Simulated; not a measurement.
Density of states of NiSbSe (P2_13, a = 6.132 Å, b = 6.132 Å, c = 6.132 Å, α = 90.00°, β = 90.00°, γ = 90.00°), in states per eV and primitive cell, averaged over bins of 0.5 eV. Theory: DFT PBE, scalar-relativistic, plane waves, PAW.

Settings: cutoff 420 eV, Γ-centred mesh 6×6×6 on the computed 12-atom cell, Gaussian smearing of 0.10 eV; no spin polarisation.

The cell is relaxed at this level. The states (both spins) are summed by tetrahedra on a 9×9×9 mesh at the self-consistent density. Energies are bin centres; the table starts no lower than −8 eV and ends at 6 eV, or lower where the solved bands end.

It is a metal at this level.

```
E − E_F (eV) total Ni 3d Sb 5p Se 4p Ni 4s
       -6.00   7.06   0.35   2.09   3.71   0.62
       -5.50   7.91   0.70   2.37   3.72   0.58
       -5.00   5.57   0.64   1.65   2.59   0.32
       -4.50   5.33   0.94   1.31   2.51   0.20
       -4.00   9.23   2.78   1.54   4.28   0.15
       -3.50  11.60   4.18   1.40   5.21   0.22
       -3.00   8.61   4.07   2.08   1.94   0.24
       -2.50  14.00   8.21   3.24   1.82   0.26
       -2.00  34.16  28.71   2.18   2.19   0.22
       -1.50  19.51  13.78   2.27   2.69   0.07
       -1.00   5.01   2.02   1.17   1.47   0.03
       -0.50   4.39   2.53   0.58   0.78   0.05
        0.00   5.74   2.72   1.06   1.30   0.07
        0.50   5.12   1.69   1.86   0.93   0.10
        1.00   6.42   1.52   3.08   1.13   0.15
        1.50   7.06   1.55   3.52   1.40   0.10
        2.00   6.85   1.01   3.42   1.80   0.15
        2.50   6.23   0.57   3.34   1.64   0.17
        3.00   5.48   0.38   3.13   1.46   0.10
        3.50   0.72   0.03   0.42   0.22   0.01
        4.00   0.00   0.00   0.00   0.00   0.00
        4.50   1.76   0.03   0.23   0.14   0.76
        5.00   6.24   0.09   0.75   0.54   2.36
        5.50   6.92   0.08   0.72   0.68   2.19
```

The columns after the total are the main Löwdin projections on the occupied valence shells of the potentials; 2 others are left out. The rest of the total lies in those, in shells that are empty in the free atom, which aren't projected, and between the atoms.

Spin-orbit coupling is left out, which matters for the bands of heavy elements. Spin polarisation was left out, and a magnetic state may lie lower.

A ferromagnetic start lost its moments in a first run, so spin was left out; other magnetic orders weren't tried.

Cost: 1 run of about 7.5 core-minutes, on Arm Neoverse V2 (shared hosts).